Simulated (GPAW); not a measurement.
The system is NaCl.

```
Cl Na
1.0
     3.50219    0.00000    0.00000
     0.00000    3.50219    0.00000
     0.00000    0.00000    3.50219
Cl Na
1 1
Direct
  0.50000 0.50000 0.50000
  0.00000 0.00000 0.00000
```

Measurements of this composition are mostly on another form, of space group No. 225.

* Program: GPAW 26.7.0
* Task: relaxation of cell and atoms
* Functional: RPBE
* Dispersion: D3(BJ)
* Potentials or basis: the program's PAW data sets (release 1.2.1) made for this functional
* Cutoff: 800 eV
* Basis: pw
* k mesh: 8 × 8 × 8
* Occupations: fermi-dirac, width 0.05 eV
* Spin: no spin polarisation

At the start: pressure -9.2 GPa; volume 21.48 Å³/atom.

How do energy, volume and symmetry change on relaxing?

Over 15 steps the energy falls by 208.4 meV/atom and the volume is 15.90 Å³/atom (-26.0 %); space group Pm-3m (No. 221, to 0.05 Å).

The path:
```
step  energy change (eV)  largest force (eV/Å)  pressure (GPa)  volume (Å³)
   1              0.0000                0.0000           -9.18        42.96
   2             -0.0445                0.0000           -9.00        42.17
   3             -0.1266                0.0000           -8.55        40.67
   4             -0.2316                0.0000           -7.59        38.59
   5             -0.3354                0.0000           -5.75        36.12
   6             -0.4055                0.0000           -2.54        33.47
   7             -0.4085                0.0000            2.50        30.90
   8             -0.4089                0.0000            2.43        30.93
   9             -0.4098                0.0000            2.30        30.99
  10             -0.4109                0.0000            2.10        31.07
  11             -0.4122                0.0000            1.85        31.17
  12             -0.4136                0.0000            1.56        31.30
  13             -0.4149                0.0000            1.24        31.44
  14             -0.4159                0.0000            0.89        31.61
  15             -0.4168                0.0000            0.48        31.79
```

Final structure:
```xyz
2
Lattice="3.1680 0.0000 0.0000 0.0000 3.1680 0.0000 0.0000 0.0000 3.1680" Properties=species:S:1:pos:R:3 pbc="T T T"
Cl    1.5840    1.5840    1.5840
Na    0.0000    0.0000    0.0000
```

Caveat: the real-space grid changes only in steps as the cell moves; the volume moved by over 15 % at a fixed basis, so the end points are rough.

Time and hardware: the RPBE+D3(BJ) cell relaxation behind this (2 atoms in its input) took 3.4 min on one thread of Arm Neoverse V1. The host was shared, so the time is rough.
